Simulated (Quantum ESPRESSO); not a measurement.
# SnSb (Stistaite) (R-3m) in Quantum ESPRESSO: reference runs

Reference runs on SnSb (Stistaite): the cell as given and a disturbed copy.

Everything below comes from runs of Quantum ESPRESSO 7.5. Logs are shortened: lines on timing, memory, paths and dates and some standing lists are left out, and cuts for length are marked.

### Step 1. The structure

The structure is trigonal, space group R-3m (No. 166). Conventional cell: a = 4.307 Å, b = 4.307 Å, c = 10.721 Å, α = 90.00°, β = 90.00°, γ = 120.00°. Sb (site symmetry -3m) has 6 Sn at 3.06 Å as nearest neighbours. Sn (site symmetry -3m) has 6 Sb at 3.06 Å as nearest neighbours.

### Step 2. Single point, PBE

Input file pw.in:

```
&CONTROL
  calculation = 'scf'
  prefix = 'pwscf'
  outdir = './tmp'
  pseudo_dir = './pseudo'
  tprnfor = .true.
  tstress = .true.
  disk_io = 'low'
/
&SYSTEM
  ibrav = 0
  nat = 2
  ntyp = 2
  ecutwfc = 60
  ecutrho = 480
  nbnd = 22
  occupations = 'smearing'
  smearing = 'fd'
  degauss = 0.00367493
/
&ELECTRONS
  conv_thr = 4d-10
  electron_maxstep = 120
  mixing_beta = 0.5
/
ATOMIC_SPECIES
Sb   121.7600 sb_pbe_v1.4.uspp.F.UPF
Sn   118.7100 Sn_pbe_v1.uspp.F.UPF
CELL_PARAMETERS angstrom
   2.1534146819    1.2432745463    3.5737473948
  -2.1534146819    1.2432745463    3.5737473948
   0.0000000000   -2.4865490925    3.5737473948
ATOMIC_POSITIONS crystal
Sb     0.5000000000    0.5000000000    0.5000000000
Sn     0.0000000000    0.0000000000    0.0000000000
K_POINTS automatic
8 8 8 0 0 0
```

Input file pp_density.in:

```
&INPUTPP
  prefix = 'pwscf'
  outdir = './tmp'
  filplot = 'density.dat'
  plot_num = 0
/
&PLOT
  nfile = 1
  filepp(1) = 'density.dat'
  iflag = 3
  output_format = 6
  fileout = 'density.cube'
/
```

Input file pp_potential.in:

```
&INPUTPP
  prefix = 'pwscf'
  outdir = './tmp'
  filplot = 'potential.dat'
  plot_num = 11
/
&PLOT
  nfile = 1
  filepp(1) = 'potential.dat'
  iflag = 3
  output_format = 6
  fileout = 'potential.cube'
/
```

Potentials or basis: SSSP 1.3 efficiency PBE.

Started as:

```sh
> OMP_NUM_THREADS=1 pw.x -in pw.in > pw.out
> OMP_NUM_THREADS=1 pp.x -in pp_density.in > pp_density.out
> OMP_NUM_THREADS=1 pp.x -in pp_potential.in > pp_potential.out
```

pw.out:

```text
This program is part of the open-source Quantum ESPRESSO suite
     for quantum simulation of materials; please cite
[... 9 lines left out ...]
     --------------------
     sticks:   dense  smooth     PW     G-vecs:    dense   smooth      PW
     Sum        2229    1115    345                68807    24297    4081

     Using Slab Decomposition

     bravais-lattice index     =            0
     lattice parameter (alat)  =       8.2273  a.u.
     unit-cell volume          =     387.4061 (a.u.)^3
     number of atoms/cell      =            2
     number of atomic types    =            2
     number of electrons       =        29.00
     number of Kohn-Sham states=           22
     kinetic-energy cutoff     =      60.0000  Ry
     charge density cutoff     =     480.0000  Ry
     scf convergence threshold =      4.0E-10
     mixing beta               =       0.5000
     number of iterations used =            8  plain     mixing
     Exchange-correlation= SLA  PW   PBE  PBE
                           (   1   4   3   4   0   0   0)

     celldm(1)=   8.227277  celldm(2)=   0.000000  celldm(3)=   0.000000
     celldm(4)=   0.000000  celldm(5)=   0.000000  celldm(6)=   0.000000

     crystal axes: (cart. coord. in units of alat)
               a(1) = (   0.494619   0.285568   0.820855 )
               a(2) = (  -0.494619   0.285568   0.820855 )
               a(3) = (   0.000000  -0.571136   0.820855 )

     reciprocal axes: (cart. coord. in units 2 pi/alat)
               b(1) = (  1.010880  0.583632  0.406081 )
               b(2) = ( -1.010880  0.583632  0.406081 )
               b(3) = (  0.000000 -1.167264  0.406081 )

     PseudoPot. # 1 for Sb read from file:
     sb_pbe_v1.4.uspp.F.UPF
     Pseudo is Ultrasoft + core correction, Zval = 15.0
     Generated by new atomic code, or converted to UPF format
     Using radial grid of  891 points,  6 beta functions with:
                l(1) =   0
                l(2) =   0
                l(3) =   1
                l(4) =   1
                l(5) =   2
                l(6) =   2
     Q(r) pseudized with  8 coefficients,  rinner =    1.350   1.350   1.350
                                                       1.350   1.350

     PseudoPot. # 2 for Sn read from file:
     Sn_pbe_v1.uspp.F.UPF
     Pseudo is Ultrasoft + core correction, Zval = 14.0
     Generated by new atomic code, or converted to UPF format
     Using radial grid of  891 points,  6 beta functions with:
                l(1) =   0
                l(2) =   0
                l(3) =   1
                l(4) =   1
                l(5) =   2
                l(6) =   2
     Q(r) pseudized with  6 coefficients,  rinner =    1.200   1.200   1.200
                                                       1.200   1.200

     atomic species   valence    mass     pseudopotential
     Sb               15.00   121.76000     Sb( 1.00)
     Sn               14.00   118.71000     Sn( 1.00)

     12 Sym. Ops., with inversion, found

   Cartesian axes

     site n.     atom                  positions (alat units)
         1        Sb     tau(   1) = (   0.0000000   0.0000000   1.2312829  )
         2        Sn     tau(   2) = (   0.0000000   0.0000000   0.0000000  )

     number of k points=    65  Fermi-Dirac smearing, width (Ry)=  0.0037
                       cart. coord. in units 2pi/alat
        k(    1) = (   0.0000000   0.0000000   0.0000000), wk =   0.0039062
        k(    2) = (   0.0000000  -0.1459080   0.0507601), wk =   0.0234375
        k(    3) = (   0.0000000  -0.2918159   0.1015201), wk =   0.0234375
        k(    4) = (   0.0000000  -0.4377239   0.1522802), wk =   0.0234375
        k(    5) = (   0.0000000   0.5836318  -0.2030403), wk =   0.0117188
        k(    6) = (  -0.1263600  -0.0729540   0.1015201), wk =   0.0234375
[... 57 lines left out ...]
        k(   64) = (   0.8845200   0.3647699  -0.2030403), wk =   0.0234375
        k(   65) = (   0.0000000   0.0000000  -0.6091208), wk =   0.0039062

     Dense  grid:    68807 G-vectors     FFT dimensions: (  60,  60,  60)

     Smooth grid:    24297 G-vectors     FFT dimensions: (  45,  45,  45)

     Initial potential from superposition of free atoms

     starting charge      26.9999, renormalised to      29.0000
     Starting wfcs are   18 randomized atomic wfcs +    4 random wfcs

     Self-consistent Calculation

     iteration #  1     ecut=    60.00 Ry     beta= 0.50
     Davidson diagonalization with overlap
     ethr =  1.00E-02,  avg # of iterations =  6.4

     total energy              =    -347.75008712 Ry
     estimated scf accuracy    <       2.09779315 Ry

     iteration #  2     ecut=    60.00 Ry     beta= 0.50
     Davidson diagonalization with overlap
     ethr =  7.23E-03,  avg # of iterations =  2.0

     total energy              =    -348.18969273 Ry
     estimated scf accuracy    <       0.01934082 Ry

     iteration #  3     ecut=    60.00 Ry     beta= 0.50
     Davidson diagonalization with overlap
     ethr =  6.67E-05,  avg # of iterations =  4.2

     total energy              =    -348.19182359 Ry
     estimated scf accuracy    <       0.00305359 Ry

     iteration #  4     ecut=    60.00 Ry     beta= 0.50
     Davidson diagonalization with overlap
     ethr =  1.05E-05,  avg # of iterations =  2.7

     total energy              =    -348.19205305 Ry
     estimated scf accuracy    <       0.00007616 Ry

     iteration #  5     ecut=    60.00 Ry     beta= 0.50
     Davidson diagonalization with overlap
     ethr =  2.63E-07,  avg # of iterations =  2.7
[... 8 lines left out ...]
     total energy              =    -348.19207389 Ry
     estimated scf accuracy    <       0.00000185 Ry

     iteration #  7     ecut=    60.00 Ry     beta= 0.50
     Davidson diagonalization with overlap
     ethr =  6.38E-09,  avg # of iterations =  2.0

     total energy              =    -348.19207402 Ry
     estimated scf accuracy    <       0.00000017 Ry

     iteration #  8     ecut=    60.00 Ry     beta= 0.50
     Davidson diagonalization with overlap
     ethr =  5.80E-10,  avg # of iterations =  2.0

     total energy              =    -348.19207407 Ry
     estimated scf accuracy    <          6.2E-10 Ry

     iteration #  9     ecut=    60.00 Ry     beta= 0.50
     Davidson diagonalization with overlap
     ethr =  2.14E-12,  avg # of iterations =  2.9

     End of self-consistent calculation

          k = 0.0000 0.0000 0.0000 (  3041 PWs)   bands (ev):

   -18.6366 -18.6366 -18.6263 -18.6253 -18.6253 -11.2107 -11.2107 -11.2015
   -11.2015 -11.2015  -1.5318   7.8274   9.2956   9.4912   9.4912  14.8031
    14.8031  14.8663  15.5177  15.7324  15.7324  17.3771

          k = 0.0000-0.1459 0.0508 (  3039 PWs)   bands (ev):

   -18.6363 -18.6363 -18.6258 -18.6251 -18.6248 -11.2126 -11.2123 -11.2014
   -11.2005 -11.2003  -1.3546   6.6413   9.3462   9.5090  10.2584  13.9931
    14.0117  14.1896  15.5453  15.8959  16.0963  18.7226

          k = 0.0000-0.2918 0.1015 (  3023 PWs)   bands (ev):

   -18.6356 -18.6355 -18.6247 -18.6244 -18.6234 -11.2176 -11.2168 -11.2012
   -11.1975 -11.1973  -0.8309   4.8414   9.4688   9.6038  10.9228  12.6957
    12.7129  13.1513  16.1634  16.9028  17.1150  21.4024

          k = 0.0000-0.4377 0.1523 (  3035 PWs)   bands (ev):

   -18.6349 -18.6348 -18.6240 -18.6231 -18.6219 -11.2227 -11.2215 -11.2009
   -11.1941 -11.1941  -0.0081   3.1576   9.7335   9.8326  11.2248  11.6016
    11.6524  12.2792  17.7487  18.4721  18.6871  22.1968

          k = 0.0000 0.5836-0.2030 (  3038 PWs)   bands (ev):

   -18.6347 -18.6345 -18.6238 -18.6225 -18.6213 -11.2248 -11.2236 -11.2009
   -11.1927 -11.1926   0.6806   2.1693   9.9720  10.0414  11.0607  11.1515
    11.4648  11.8077  19.6397  20.0798  20.5290  20.5649
[... 201 lines left out ...]
   -18.6358 -18.6344 -18.6245 -18.6220 -18.6217 -11.2276 -11.2168 -11.2004
   -11.1942 -11.1918   0.3975   3.3788   7.2614   8.1688  10.3280  12.1201
    14.4726  15.4487  16.0445  18.9880  19.7403  21.2347

          k = 0.6318 0.3648-0.3553 (  3043 PWs)   bands (ev):

   -18.6374 -18.6340 -18.6269 -18.6205 -18.6199 -11.2371 -11.2071 -11.2056
   -11.1884 -11.1883   0.9319   4.0881   5.5988   7.5914   7.7982  13.3213
    16.1133  16.4597  18.4746  20.6586  21.0216  21.7058

          k = 0.6318 0.2189-0.3046 (  3040 PWs)   bands (ev):

   -18.6375 -18.6338 -18.6263 -18.6208 -18.6196 -11.2362 -11.2090 -11.2044
   -11.1901 -11.1868   1.2012   3.8704   5.2944   6.8213   8.7889  13.7162
    14.8361  17.3477  18.5096  19.4035  21.8753  22.2557

          k = 0.6318 0.0730-0.2538 (  3052 PWs)   bands (ev):

   -18.6368 -18.6338 -18.6247 -18.6219 -18.6202 -11.2316 -11.2145 -11.2007
   -11.1937 -11.1882   1.2044   3.1964   6.0089   6.8107   9.9248  13.0319
    15.0887  16.7824  17.3523  18.1161  21.2255  21.9937

          k = 0.6318-0.0730-0.2030 (  3040 PWs)   bands (ev):

   -18.6358 -18.6341 -18.6235 -18.6222 -18.6214 -11.2271 -11.2199 -11.1983
   -11.1953 -11.1908   1.0014   2.5932   7.3455   7.6148  10.8164  11.4711
    14.9400  15.4650  17.2781  17.6145  20.6814  20.7107

          k = 0.5054 0.2918-0.2538 (  3040 PWs)   bands (ev):

   -18.6375 -18.6340 -18.6269 -18.6205 -18.6197 -11.2372 -11.2070 -11.2057
   -11.1882 -11.1881   0.9459   4.1094   5.5738   7.5866   7.7833  13.3016
    16.0451  16.3727  18.3504  20.7592  21.1146  21.8974

          k = 0.5054 0.1459-0.2030 (  3041 PWs)   bands (ev):

   -18.6367 -18.6342 -18.6261 -18.6212 -18.6204 -11.2336 -11.2101 -11.2039
   -11.1912 -11.1893   0.6006   3.9233   6.6189   7.0585   9.0013  13.9128
    14.1627  16.7296  16.8545  20.0235  20.7788  20.8441

          k = 0.3791 0.2189-0.1523 (  3037 PWs)   bands (ev):

   -18.6362 -18.6347 -18.6264 -18.6219 -18.6210 -11.2316 -11.2088 -11.2044
   -11.1922 -11.1917  -0.0129   4.4529   7.6797   8.0261   8.2908  13.7080
    15.1788  15.1893  15.6433  20.0677  20.2685  20.6255

          k = 0.0000 0.0000 0.3046 (  3032 PWs)   bands (ev):

   -18.6354 -18.6354 -18.6254 -18.6237 -18.6237 -11.2173 -11.2173 -11.2008
   -11.1976 -11.1976  -0.8491   4.7356   9.6365   9.6365  10.9909  12.7663
    12.7663  13.2687  16.1399  17.0430  17.0430  21.0455

          k = 0.0000-0.1459 0.3553 (  3034 PWs)   bands (ev):
[... 85 lines left out ...]
   -18.6359 -18.6337 -18.6240 -18.6224 -18.6212 -11.2275 -11.2191 -11.1984
   -11.1946 -11.1918   0.9647   2.7014   6.4928   8.7400   9.5106  13.2310
    14.0887  16.6141  16.8947  18.0360  18.6061  21.8037

          k = 0.8845 0.5107-0.2538 (  3040 PWs)   bands (ev):

   -18.6348 -18.6342 -18.6245 -18.6223 -18.6217 -11.2261 -11.2211 -11.1996
   -11.1945 -11.1927   0.6295   2.3914   8.6137   9.1823  10.0297  12.4498
    12.9555  13.8224  17.3323  19.7701  20.2299  20.7850

          k = 0.8845 0.3648-0.2030 (  3050 PWs)   bands (ev):

   -18.6357 -18.6339 -18.6240 -18.6227 -18.6211 -11.2275 -11.2194 -11.1981
   -11.1959 -11.1911   0.9518   2.5281   7.3991   7.6805  10.9737  11.6530
    15.0182  15.5634  17.1104  17.4345  20.8578  20.8742

          k = 0.0000 0.0000-0.6091 (  3028 PWs)   bands (ev):

   -18.6344 -18.6344 -18.6246 -18.6220 -18.6220 -11.2241 -11.2241 -11.2002
   -11.1935 -11.1935   0.6213   2.0978  10.1041  10.1041  11.2234  11.2234
    11.6029  11.9665  19.5756  20.2277  20.3358  20.3358

     the Fermi energy is    10.1492 ev

!    total energy              =    -348.19207407 Ry
     estimated scf accuracy    <          1.6E-10 Ry
     smearing contrib. (-TS)   =      -0.00042087 Ry
     internal energy E=F+TS    =    -348.19165320 Ry

     The total energy is F=E-TS. E is the sum of the following terms:
     one-electron contribution =    -137.81264761 Ry
     hartree contribution      =      87.62749972 Ry
     xc contribution           =     -91.64972983 Ry
     ewald contribution        =    -206.35677547 Ry

     convergence has been achieved in   9 iterations

     Forces acting on atoms (cartesian axes, Ry/au):

     atom    1 type  1   force =    -0.00000000    0.00000000    0.00000000
     atom    2 type  2   force =    -0.00000000    0.00000000   -0.00000000

     Total force =     0.000000     Total SCF correction =     0.000000

     Computing stress (Cartesian axis) and pressure

          total   stress  (Ry/bohr**3)                   (kbar)     P=       17.85
   0.00013935   0.00000000  -0.00000000           20.50        0.00       -0.00
  -0.00000000   0.00013935  -0.00000000           -0.00       20.50       -0.00
   0.00000000  -0.00000000   0.00008534            0.00       -0.00       12.55

=------------------------------------------------------------------------------=
   JOB DONE.
=------------------------------------------------------------------------------=
```

It took 91 s on 1 thread of Arm Neoverse V2, shared host; peak memory 0.34 GiB.

Results:

| Item | Value |
| --- | --- |
| Free energy | -4737.3945 eV |
| Pressure | 1.8 GPa |
| Band gap on the k mesh | none (metal or under the smearing width) |

Stress tensor (GPa, compression positive):
```
2.05 0.00 0.00
0.00 2.05 0.00
0.00 0.00 1.26
```

Spin-orbit coupling is left out, which matters for the levels of Sb.

### Step 3. Single point, PBE (atoms moved at random, drawn with an rms of 0.05 Å)

Edit pw.in of step 2 so:

```diff
@@ -7,3 +7,3 @@
   tstress = .true.
-  disk_io = 'low'
+  disk_io = 'nowf'
 /
@@ -33,4 +33,4 @@
 ATOMIC_POSITIONS crystal
-Sb     0.5000000000    0.5000000000    0.5000000000
-Sn     0.0000000000    0.0000000000    0.0000000000
+Sb     0.5037990000    0.5031590000    0.5048210000
+Sn     0.0063920000   -0.0072100000    0.0074450000
 K_POINTS automatic
```

Potentials or basis: SSSP 1.3 efficiency PBE.

Started as:

```sh
> OMP_NUM_THREADS=1 pw.x -in pw.in > pw.out
```

Wall time 5.3 min (1 thread of Arm Neoverse V2, shared host); peak memory 0.53 GiB.

It converged, with:

```yaml
Free_energy: -4737.3931 eV
Pressure: 1.8 GPa
Largest_force: 0.078 eV/Å
Band_gap_on_the_k_mesh: none (metal or under the smearing width)
```

Forces in eV/Å, atoms in the order of the input:
```
Sb   0.059 -0.034 -0.038
Sn  -0.059  0.034  0.038
```

Stress tensor (GPa, compression positive):
```
 2.07  0.01 -0.01
 0.01  2.08  0.01
-0.01  0.01  1.28
```

Levels at points of the mesh, in eV from the Fermi level:
| k point | band 11 | band 12 | band 13 | band 14 | band 15 | band 16 | band 17 | band 18 | band 19 | band 20 |
| --- | --- | --- | --- | --- | --- | --- | --- | --- | --- | --- |
| (0.00, 0.00, 0.00) | -11.68 | -2.32 | -0.85 | -0.66 | -0.65 | 4.64 | 4.65 | 4.71 | 5.38 | 5.59 |
| (0.00, 0.00, -0.50) | -9.47 | -7.98 | -0.19 | -0.11 | 0.93 | 1.01 | 1.32 | 1.66 | 9.49 | 9.93 |
| (0.00, -0.50, -0.50) | -9.09 | -5.47 | -5.06 | -2.90 | -2.76 | 2.62 | 6.91 | 6.96 | 9.20 | 10.70 |
| (-0.50, -0.50, -0.50) | -9.53 | -8.05 | -0.06 | -0.05 | 1.08 | 1.09 | 1.45 | 1.82 | 9.42 | 10.09 |
| (-0.50, 0.00, 0.00) | -9.47 | -7.98 | -0.19 | -0.11 | 0.93 | 1.01 | 1.32 | 1.66 | 9.49 | 9.93 |
| (0.00, -0.50, 0.00) | -9.47 | -7.97 | -0.18 | -0.11 | 0.91 | 1.01 | 1.30 | 1.68 | 9.47 | 9.95 |
| (0.50, 0.00, 0.50) | -9.10 | -5.46 | -5.08 | -2.89 | -2.77 | 2.62 | 6.91 | 6.96 | 9.20 | 10.70 |
| (-0.50, -0.50, 0.00) | -9.09 | -5.47 | -5.06 | -2.90 | -2.76 | 2.62 | 6.91 | 6.96 | 9.20 | 10.70 |
